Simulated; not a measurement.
## ZrCoF₆ (Fm-3m): one cell, several electronic states

Level of theory: PBE+U, U_eff = 5.0 eV (Dudarev form) on Co d, fully localised double counting, scalar-relativistic datasets, 420 eV, PAW set soft_2, 4×4×4 mesh, Gaussian smearing of 0.05 eV; plane-wave PAW code unnamed.

```xyz
8
Lattice="0.0000 3.9945 3.9945 3.9945 0.0000 3.9945 3.9945 3.9945 0.0000" Properties=species:S:1:pos:R:3 pbc="T T T"
Zr    3.9945    3.9945    3.9945
Co    0.0000    0.0000    0.0000
F     2.0132    3.9945    3.9945
F     3.9945    2.0132    3.9945
F     5.9758    3.9945    3.9945
F     3.9945    5.9758    3.9945
F     3.9945    3.9945    2.0132
F     3.9945    3.9945    5.9758
```

The structure is that of a cell as deposited in COD, unrelaxed.

Cell and atoms stay fixed, and the cell was started in 11 ways, without spin–orbit coupling. The starts were built for 7 d electrons on Co, a formal count that the converged states needn't keep. Starting moments of the plain starts: Co2 3.00 μB (atoms counted from 1).

Energies count from the lowest free state found; constrained states (a lock kept on the moments, or spin off) can lie above or below free ones. A natural orbital (eigenvector of a shell's occupation matrix) is counted as filled above 0.75 (0.9 in a metal) and as partly filled from 0.35 up to that; ↑ and ↓ are the spin channels.

| state | reached from | ΔE (meV/atom) | gap (eV) | P (GPa) | cell spin moment (μB) | site spin moments (μB) | shell filling | Hubbard energy (eV/cell) | flags |
| --- | --- | --- | --- | --- | --- | --- | --- | --- | --- |
| 1 | from atoms, default search; random orbitals: random mixtures, high spin (draw 2); random orbitals: random mixtures, one electron more (draw 7); 1 more | 0.0 | 4.79 | 7.5 | 3.00 | Co 2.64 | Co 5↑ 2↓, 7.16 e | 0.48 | – |
| 2 | random orbitals: pairs of harmonics, high spin (draw 3) | 2.1 | 4.69 | 7.5 | 3.00 | Co 2.64 | Co 5↑ 2↓, 7.16 e | 0.48 | – |
| 3 | natural orbitals of the symmetric run, filled by rank; random orbitals: single harmonics, high spin (draw 6) | 19.1 | 4.38 | 7.3 | 3.00 | Co 2.64 | Co 5↑ 2↓, 7.17 e | 0.50 | – |
| 4 | random orbitals: single harmonics, high spin (draw 1) | 95.5 | 3.63 | 9.9 | 3.00 | Co 2.63 | Co 5↑ 2↓, 7.11 e | 0.37 | – |
| 5 | random orbitals: pairs of harmonics, lower spin (4+3 electrons) (draw 8) | 150.3 | 3.83 | 7.1 | 1.00 | Co 0.89 | Co 4↑ 3↓, 7.20 e | 0.55 | – |
| 6 | from atoms, symmetry kept, no search | 210.4 | metal | 6.9 | 3.00 | Co 2.60 | Co 5↑ 0↓(+3 partly), 7.22 e | 1.99 | – |
| 7 | random orbitals: single harmonics, lower spin (4+3 electrons) (draw 4) | 360.7 | 1.56 | 9.6 | 1.00 | Co 0.91 | Co 4↑ 3↓, 7.16 e | 0.49 | – |

The lowest free state (state 1) has 7 d electrons in filled orbitals, 3 of them unpaired, the high-spin filling, a gap of 4.79 eV and a whole-number cell moment of 3 μB, as a collinear insulator must have. Its natural occupations are Co2 spin up: 1.00 1.00 1.00 1.00 1.00; Co2 spin down: 0.03 0.08 0.08 1.00 1.00. The Hubbard potential on a natural orbital is U(½ − λ), so on Co2 an orbital at λ = 1.00 is pushed 4.6 eV below one at λ = 0.08 of the same spin (U × 0.92). The gap is 4.79 eV; other splittings, such as the crystal field's, add to the Hubbard shift.

State 2 lies 2.1 meV/atom higher, or 0.016 eV per cell. It has 7 d electrons in filled orbitals, 3 of them unpaired, the high-spin filling, a gap of 4.69 eV and a whole-number cell moment of 3 μB, as a collinear insulator must have; natural occupations Co2 spin up: 1.00 1.00 1.00 1.00 1.00; Co2 spin down: 0.03 0.08 0.08 1.00 1.00. Both fill the same number of orbitals in each spin, so they differ in which orbitals are filled. With J = 0 the Hubbard energy is (U/2) Σ λ(1 − λ), a penalty on fractional natural occupations. The sums Σ λ(1 − λ) over the cell's shells are 0.19 for state 1 and 0.19 for state 2, which at U/2 = 2.50 eV give 0.48 and 0.48 eV per cell. The two differ by 0.00 eV, within U times the program's tolerance on the occupations (0.007), so the energy difference isn't parted into terms.

State 5 lies 150.3 meV/atom higher, or 1.20 eV per cell. It has 7 filled d spin orbitals, 1 more of one spin than of the other, a gap of 3.83 eV and a whole-number cell moment of 1 μB, as a collinear insulator must have; natural occupations Co2 spin up: 0.11 0.99 1.00 1.00 1.00; Co2 spin down: 0.03 0.08 1.00 1.00 1.00. On Co2, N↑ − N↓ is 0.99 in size in state 5 against 2.81 in state 1: with fewer parallel spins, state 5 lacks part of the exchange energy behind Hund's first rule. Its Hubbard energy is 0.55 eV per cell, against 0.48 eV in state 1. Of the difference of 1.20 eV per cell, the Hubbard term gives 0.08 eV and all other terms 1.13 eV, so the Hubbard term itself makes little of it, though U shapes both states.

The run from atoms that was held to its symmetry (48 operations, no search for lower states) ended 210.4 meV/atom above the lowest state, which was reached only by runs with 12 or fewer. The lowest state breaks the full symmetry: on Co2, 3 orbitals that the symmetry makes equivalent hold 0.69 electrons each in one spin of the symmetric run, while the lowest state puts 0.96, 0.96, 0.03 there.

With one Co ion in the cell, Co moments can't oppose each other.

In the lowest free state the fixed cell carries a pressure of 7.5 GPa and forces up to 0.42 eV/Å; relaxing would change energies and could change the order of close states.

A still lower state can't be excluded. For metallic states the mesh is coarse, so energy differences carry some meV/atom. Spin–orbit coupling is left out. U is one value of a scan, not fitted to this compound, so the states needn't resemble the real material's. A gap on the mesh alone may shrink between mesh points. Site moments are integrated in small spheres and here fall short of the shell's N↑ − N↓.

Cost: 11 timed runs behind this (inputs of 8 atoms) needed 4.5 s to 1.8 min of wall time each (median 27 s), on 4 threads of Arm Neoverse V1. Launch command: `dft run input.yaml --threads 4 --pin off --max-ram 6144MiB --backend cpu --events-out ev --progress --plain --runs-dir out`. The hosts were shared, and the program was a development build.
